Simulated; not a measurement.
# TiS2: pressure against volume

One table from this session's results is given with a row withheld; the runs are named, their logs left out.

Method: DFT LDA, scalar-relativistic.

## The structure to begin with

It takes space group P-3m1 (No. 164, trigonal). Conventional cell: a = 3.412 Å, b = 3.412 Å, c = 5.695 Å, α = 90.00°, β = 90.00°, γ = 120.00°. Ti (site symmetry -3m) has 6 S at 2.43 Å as nearest neighbours. S (site symmetry 3m) has 3 Ti at 2.43 Å as nearest neighbours.

As a file:

```
Ti S
1.0
     3.41200    0.00000    0.00000
    -1.70600    2.95488    0.00000
     0.00000    0.00000    5.69500
Ti S
1 2
Direct
  0.00000 0.00000 0.00000
  0.33333 0.66667 0.25000
  0.66667 0.33333 0.75000
```

Atoms are numbered in the order of the input: Ti1, S2, S3.

Set-up of the first run:

File input.yaml:

```yaml
crystal:
  lattice:
    - [3.3658868039, 0.0, 0.0]
    - [-1.682943402, 2.9149434784, 0.0]
    - [0.0, 0.0, 5.6180311053]
  atoms:
    - { symbol: Ti, position: [0.0, 0.0, 0.0] }
    - { symbol: S, position: [0.3333333333, 0.6666666667, 0.25] }
    - { symbol: S, position: [0.6666666667, 0.3333333333, 0.75] }
kpoints:
  mp_grid: { grid: [12, 12, 7] }
  band_path:
    path:
      - [0.0, 0.0, 0.0]
      - [0.5, 0.0, 0.0]
      - [0.3333333333, 0.3333333333, 0.0]
      - [0.0, 0.0, 0.0]
      - [0.0, 0.0, 0.5]
      - [0.5, 0.0, 0.5]
      - [0.3333333333, 0.3333333333, 0.5]
      - [0.0, 0.0, 0.5]
      - [0.5, 0.0, 0.5]
    npoints: 5
scf:
  occupations: { method: fermi_dirac, width: 0.05 }
hamiltonian:
  xc: lda
  pseudopotentials: { kind: all_electron, lapw: { basis_error: 0.001 } }
output:
  forces: true
  stress: true
  eigenvalues: true
```

Command:

```console
dft run input.yaml --threads 1 --pin off --max-ram 4096MiB --backend cpu --events-out ev --progress --plain --runs-dir out
```

Steps of the session up to this table: Volume × 0.96, LAPW; Volume × 0.96, PAW; Volume × 0.96, crystal datasets; Volume × 0.99, LAPW; Volume × 0.99, PAW; Volume × 0.99, crystal datasets; Volume × 1.02, LAPW; Volume × 1.02, PAW; Volume × 1.02, crystal datasets; Volume × 1.06, LAPW; Volume × 1.06, PAW; Volume × 1.06, crystal datasets.

One table of the session follows, with a row left open; its other results are not shown here.

It belongs to the step «The equation of state». 

| method | volume (Å³/atom) | pressure (GPa) | largest force (eV/Å) |
| --- | --- | --- | --- |
| LAPW | 18.374 | -2.44 | 0.016 |
| LAPW | 18.948 | -5.38 | 0.330 |
| LAPW | 19.522 | -7.88 | 0.640 |
| LAPW | 20.287 | -10.64 | 1.002 |
| PAW | 18.374 | -2.47 | 0.013 |
| PAW | 18.948 | ? | ? |
| PAW | 19.522 | -7.90 | 0.642 |
| PAW | 20.287 | -10.66 | 1.004 |
| crystal datasets | 18.374 | -2.44 | 0.016 |
| crystal datasets | 18.948 | -5.38 | 0.330 |
| crystal datasets | 19.522 | -7.88 | 0.639 |
| crystal datasets | 20.287 | -10.64 | 1.002 |

Estimate the missing values for PAW, 18.948.

The run gave: pressure (GPa): -5.41; largest force (eV/Å): 0.333. In the column «pressure (GPa)» it lies between crystal datasets, 19.522 (-7.88) and LAPW, 18.948 (-5.38).

Limits of these values: Warnings in the runs' records: crystal datasets made.

Time and hardware: 12 timed runs behind this (inputs of 3 atoms) took 6.8 to 49 s of wall time each (median 25 s), on one thread of Arm Neoverse V1. The hosts were shared, and the program was a development build.
